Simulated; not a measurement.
ZrO₂ (Fm-3m), random displacements

Computed with DFT PBE, scalar-relativistic, plane waves, PAW. The runs took a 420 eV cutoff, a Γ-centred 6×6×6 mesh and Gaussian smearing (0.05 eV). No spin polarisation. Energies are free energies at this smearing, counted from the undisturbed cell; pressure is positive in compression.

The undisturbed cell (as given, not relaxed at this level; this fluorite-type form isn't the usual structure):

```
Zr O
1.0
     5.07000    0.00000    0.00000
     0.00000   -5.07000    0.00000
     0.00000    0.00000   -5.07000
Zr O
4 8
Direct
  0.00000 0.50000 0.50000
  0.50000 0.00000 0.50000
  0.50000 0.50000 0.00000
  0.00000 0.00000 0.00000
  0.25000 0.25000 0.25000
  0.75000 0.75000 0.25000
  0.75000 0.25000 0.75000
  0.25000 0.75000 0.75000
  0.75000 0.75000 0.75000
  0.25000 0.25000 0.75000
  0.25000 0.75000 0.25000
  0.75000 0.25000 0.25000
```

The atoms are displaced (Å, in the unstrained cell):

| atom | ux | uy | uz |
| --- | --- | --- | --- |
| Zr1 | 0.067 | -0.003 | 0.007 |
| Zr2 | 0.022 | -0.041 | 0.188 |
| Zr3 | 0.206 | 0.046 | -0.129 |
| Zr4 | 0.059 | -0.183 | 0.003 |
| O5 | -0.100 | 0.182 | -0.021 |
| O6 | -0.006 | -0.026 | -0.003 |
| O7 | 0.134 | 0.058 | 0.044 |
| O8 | -0.056 | -0.018 | -0.026 |
| O9 | -0.035 | -0.074 | 0.015 |
| O10 | -0.140 | 0.065 | -0.038 |
| O11 | 0.002 | -0.026 | -0.091 |
| O12 | -0.152 | 0.021 | 0.053 |

Strain (Voigt, engineering shear): (-0.0278, 0.0763, 0.1569, -0.1897, -0.0887, -0.0325).

Problem. What are the energy change, the stress and the forces?

Solution. ΔE = 489.1 meV/atom; stress (xx, yy, zz, yz, xz, xy; compression positive) (12.68, -19.23, -41.83, 1.72, 0.19, 2.24) GPa; gap on the mesh 0.86 eV.
```csv
atom,Fx (eV/Å),Fy,Fz
Zr1,-0.15,-2.57,-3.54
Zr2,-1.15,0.38,-2.15
Zr3,-0.51,-1.06,1.90
Zr4,0.80,2.35,4.34
O5,0.55,-1.21,-0.53
O6,0.89,1.12,0.70
O7,-2.37,-1.24,-0.32
O8,-0.25,0.93,0.36
O9,-0.09,1.38,0.06
O10,2.39,-0.54,-0.32
O11,0.05,1.64,-0.27
O12,-0.16,-1.18,-0.23
```

Cost: 1 run of about 1.9 core-minutes, on Arm Neoverse V2 (shared hosts).